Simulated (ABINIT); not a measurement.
CaC2:

```
Ca C
1.0
    -1.93430    1.93430    3.20211
     1.93430   -1.93430    3.20211
     1.93430    1.93430   -3.20211
Ca C
1 2
Direct
  0.00000 0.00000 0.00000
  0.40211 0.40211 0.00000
  0.59789 0.59789 0.00000
```

The cell comes from a database or a generator and needn't be the stable form of this composition.

Base run:

```yaml
Program: ABINIT 10.8.3 (patched build)
Functional: PBEsol
Potentials_or_basis: PseudoDojo NC SR PBEsol v0.4.1 standard
Cutoff: 1116 eV
k_mesh: 10 × 10 × 10
Occupations: fermi-dirac, width 0.05 eV
Spin: no spin polarisation
```

Its results: band gap on the k mesh 1.21 eV, indirect (least direct gap 2.26 eV); pressure -1.2 GPa; largest force 0.757 eV/Å.

**Question.** The run is repeated on the same cell with these changes: functional from PBEsol to LDA; potentials or basis from PseudoDojo NC SR PBEsol v0.4.1 standard to JTH PAW LDA v2.0; cutoff from 1116 eV to 517 eV. What comes out?

**Answer.** Band gap on the k mesh 1.17 eV, indirect (least direct gap 2.23 eV); pressure -4.5 GPa; largest force 0.176 eV/Å.

Caveats: the atomic spheres overlap (some runs).

Not every run made on this cell is shown here.

Wall-clock times with 3 atoms in the input: LDA band structure, 14 s; PBEsol band structure, 57 s. They ran on 4 MPI ranks of Intel Xeon 6975P-C (Granite Rapids). Launch command: `mpirun --bind-to none -np 4 abinit run.abi > log 2>&1`. Each time covers all that its run computed. The hosts were shared with other jobs, which can slow a run.
